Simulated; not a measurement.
# KBr: a single-point run

The task is a single-point run on KBr. The structure is shown as the input types it.

Method: density functional or hybrid calculation with the settings of its input, plane waves (as first typed).

1 further run of the same task is left out (it didn't finish). Runs told in other sessions of the task aren't counted.

## Step 1: Starting point

The structure is cubic, space group Pm-3m (No. 221). Conventional cell: a = 3.976 Å, b = 3.976 Å, c = 3.976 Å, α = 90.00°, β = 90.00°, γ = 90.00°. Around K (site symmetry m-3m) lie 8 Br at 3.44 Å. Br (site symmetry m-3m) is surrounded by 8 K at 3.44 Å.

Coordinates:

```
K Br
1.0
     3.97587    0.00000    0.00000
     0.00000    3.97587    0.00000
     0.00000    0.00000    3.97587
K Br
1 1
Direct
  0.00000 0.00000 0.00000
  0.50000 0.50000 0.50000
```

## Step 2: The calculation

Input file input.yaml:

```yaml
crystal:
  lattice:
    - [3.975869065, 0.0, 0.0]
    - [0.0, 3.975869065, 0.0]
    - [0.0, 0.0, 3.975869065]
  atoms:
    - { symbol: K, position: [0.0, 0.0, 0.0] }
    - { symbol: Br, position: [0.5, 0.5, 0.5] }
kpoints:
  mp_grid: { grid: [4, 4, 4] }
hamiltonian:
  xc: pbesol
scf:
  occupations: { method: fixed }
  n_extra_bands: 4
  convergence: { dr2_threshold: 1.0 }
  max_iter: 89
output:
  forces: true
  stress: true
  eigenvalues: true
```

Started as:

```console
> dft run input.yaml --threads 4 --pin off --max-ram 4608MiB --backend cpu --events-out ev --progress --plain --runs-dir out
```

**Question.** How will this run end, and is anything wrong with its input?

The program finished normally, with warnings (force scf threshold loose, stress scf threshold loose). Its log warns: «scf.convergence.dr2_threshold = 1e0 eV is looser than this run's default, which is 1e-7 eV or tighter. The error in the forces grows as the threshold's square root ...»

The threshold asked is loose, but the program put off the close and ended at dr2 = 3.0e-11, so little accuracy was lost here.

To check: delete scf.convergence.dr2_threshold (the default then holds).

Cost: of two timed runs behind this (inputs of 2 atoms), the shorter took 0.57 s of wall time and the longer 0.62 s, on 4 threads of Arm Neoverse N1. For example: PBEsol single point, 0.57 s. The hosts were shared, so the times are rough. The program was a development build.
